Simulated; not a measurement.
**Epitaxial strain in Al₃Cu: moduli and critical thickness**

Theory: DFT PBE, scalar-relativistic, plane waves, PAW. Run with 420 eV cutoff, 18×18×8 k-mesh, Gaussian smearing of 0.10 eV, no spin polarisation.

Starting point, cell and atoms relaxed:

```yaml
crystal:
  lattice:
    - [2.80298, 0.00000, 0.00000]
    - [0.00000, 2.80298, 0.00000]
    - [0.00000, 0.00000, 7.67580]
  atoms:
    - { symbol: Al, position: [0.00000, 0.00000, 0.50000] }
    - { symbol: Al, position: [0.50000, 0.50000, 0.22278] }
    - { symbol: Al, position: [0.50000, 0.50000, 0.77722] }
    - { symbol: Cu, position: [0.00000, 0.00000, 0.00000] }
```

The a-b plane is strained alike in both directions, as on a substrate, while c and the atoms relax within the symmetry that the strain leaves. Stress is positive in compression; energies are free energies at the smearing used, per atom. In a metal the modulus and the response of c depend on the k mesh and the smearing, and in simple metals such as Al they can be off by tens of per cent.

```
strain (%) c (Å)  σ in plane (GPa)  ΔE (meV/atom)
      -3.0  7.7764              7.61          20.32
      -2.0  7.7338              4.94           8.68
      -1.0  7.7040              2.28           1.98
      +0.0  7.6758              0.00           0.00
      +1.0  7.6266             -1.88           1.84
      +2.0  7.5849             -3.57           6.97
      +3.0  7.5435             -5.13          15.31
```

**Question.** Get the biaxial modulus twice, from the stresses and from the energies of the innermost pair.

**Answer.** From stress: M = −Δσ/Δε = (2.28 − (-1.88)) / 0.020 = 208 GPa. Two in-plane directions each store σε/2, so the energy density is Mε²: M = (mean ΔE)/(V ε²) = 1.91 meV / (15.077 Å³ × 0.010²) × 0.16022 GPa Å³/meV = 203 GPa. The two differ by 3 %: energies of a few meV carry noise.

**Question.** How well does Mε², with M from the stresses, predict the outermost points?

**Answer.** 17.6 meV predicted against 20.3 computed at -3.0 %; 17.6 meV predicted against 15.3 computed at +3.0 %. Compression costs more than stretching, the usual sign of bonds that stiffen as they shorten.

**Question.** How does c respond, and up to what thickness can a film with 1 % or 2 % misfit stay coherent on a thick substrate?

**Answer.** c answers with ε_c = −0.51 ε. In an isotropic solid that ratio is 2ν/(1 − ν), so ν = r/(2 + r) = 0.20. A film of thickness h stores Mε²h per area, 20.8 mJ/m² per nm at 1 %. The Matthews–Blakeslee balance for pure edge misfit dislocations, h = b/(8πf(1 + ν)) × (ln(h/b) + 1), with b taken as the in-plane vector a = 2.80 Å, solved by iteration, gives 3.2 nm at f = 1 % and 1.1 nm at 2 %. This is an isotropic estimate in which the moduli cancel; the real Burgers vector, glide system, anisotropy and slow kinetics can shift it by a factor of a few, mostly upward.

The in-plane stiffness falls steadily from the compressed to the stretched side, though it barely changes between the two most compressed intervals. This is ordinary anharmonicity: short-range repulsion steepens as atoms approach, while cohesion weakens as they separate. The c axis shrinks under tension and grows under compression, recovering part of the lost electron density, but far too little to conserve volume.

That response is also weaker than in (001) films of elemental Al or Cu, and the biaxial modulus of about 208 GPa is higher. Directional Al–Cu bonding between the layers could contribute, but so could incomplete Brillouin-zone convergence.

The cell is an fcc-derived stack with one Cu plane for every three Al planes, the arrangement associated with θ″ precipitates in Al–Cu alloys. Since Al has the larger lattice, coherency there would stretch the Cu-rich layers, so the softer tensile branch is probably the relevant one. The critical thickness of a film does not carry over to such an embedded plate, whose matrix shares the strain and whose interfaces lie on both sides.

Wall time of the runs with 4 atoms in the input, where recorded: PBE single point, 6.7 s on one thread of Intel Xeon 6975P-C (Granite Rapids); PBE cell relaxation (6 runs), 48 to 76 s each on one thread of Arm Neoverse V2. Launch command: `dft run input.yaml --threads 1 --pin off --max-ram 2560MiB --backend cpu --events-out ev --progress --plain --runs-dir out`. This isn't a like-for-like benchmark. The hosts were shared, and the program was a development build.
